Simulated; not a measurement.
Here is a calculation.

input.yaml

```yaml
crystal:
  lattice:
    - [2.4377, -1.40705, 0.0]
    - [2.4377, 1.40705, 0.0]
    - [-1.6073222799, 0.0, 4.5253057372]
  atoms:
    - { symbol: Ni, position: [0.0, 0.0, 0.0], spin: 1.0 }
    - { symbol: O, position: [0.262, 0.262, 0.769] }
    - { symbol: O, position: [0.738, 0.738, 0.231] }
hamiltonian:
  xc: pbe
  pseudopotentials: { kind: paw }
magnetization:
  spin_polarized: true
kpoints:
  mp_grid: { grid: [11, 11, 6] }
scf:
  occupations: { method: fermi_dirac, width: 0.05 }
output:
  forces: true
  stress: true
  eigenvalues: true
```

Potentials or basis: built-in PAW.

Launch:

```console
$ dft run input.yaml --threads 2 --pin off --max-ram 5632MiB --backend cpu --events-out ev --progress --plain --runs-dir out
```

(1) Predict the pressure.

(2) Predict the largest force.

(3) What does it give for the band gap on the k mesh?

(4) Estimate the net moment.

Answers

(1) -10.0 GPa.

(2) 1.766 eV/Å.

(3) 0.75 eV, indirect (least direct gap 0.89 eV).

(4) 0.00 μB per cell.

Caveat: odd divisions of the mesh miss points on the zone boundary, where band edges often lie, so the gap on the mesh can be too wide; the pressure holds a Pulay correction of +0.9 GPa for the finite cutoff; forces of over 1 eV/Å show positions far from the minimum, so gaps and moduli don't describe the material at rest; the starting moments weren't kept.

Time and hardware: the PBE single point behind this (3 atoms in its input) took 11 s on 2 threads of Arm Neoverse V2, with a peak memory of 0.46 GiB. The host was shared, so the time is rough. The program was a development build.
